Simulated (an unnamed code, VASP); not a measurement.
KMgF3 in VASP and in the unnamed code

```
K Mg F
1.0
     4.05251    0.00000    0.00000
     0.00000    4.05251    0.00000
     0.00000    0.00000    4.05251
K Mg F
1 1 3
Cartesian
  2.0263 2.0263 2.0263
  0.0000 0.0000 0.0000
  0.0000 2.0263 0.0000
  0.0000 0.0000 2.0263
  2.0263 0.0000 0.0000
```

The cell is a database's computed one.

Alike in both runs: functional PBE; k mesh 6 × 6 × 6; occupations gaussian, width 0.02 eV; no spin polarisation.

The unnamed code relaxed the structure, and its values are those at the end. VASP's run is a single point on that final structure, the one shown.

```csv
,VASP,unnamed code
version,VASP 6.6.1,unnamed code
potentials or method,"VASP PAW PBE potentials, release 64 (K_sv, Mg, F)","scalar-relativistic, plane waves, PAW"
plane-wave cutoff (eV),520,420
valence electrons in the cell,32,40
```

|  | VASP | unnamed code | unnamed code less VASP |
| --- | --- | --- | --- |
| gap on the k mesh at the Fermi level (eV) | 6.94 | 6.97 | +0.031 |
| least direct gap on the mesh (eV) | 7.26 | 7.29 | +0.028 |
| pressure (GPa) | -0.3 | 0.1 | +0.40 |

The two sets of potentials don't hold the same shells in valence.

A k mesh can miss the band edges. As with any semilocal functional, this PBE gap is likely too small.

How long it took:

- unnamed code: 4.7 s of wall time on 1 thread of an Arm Neoverse V2, started by `dft run input.yaml --threads 1 --pin off --max-ram 2560MiB --backend cpu --events-out ev --progress --plain --runs-dir out`.

Each time is that of a single run on a host shared with other jobs, which can slow it. The unnamed code's time covers its whole relaxation, of 2 steps. The unnamed code was a development build. These times show the scale of the cost.
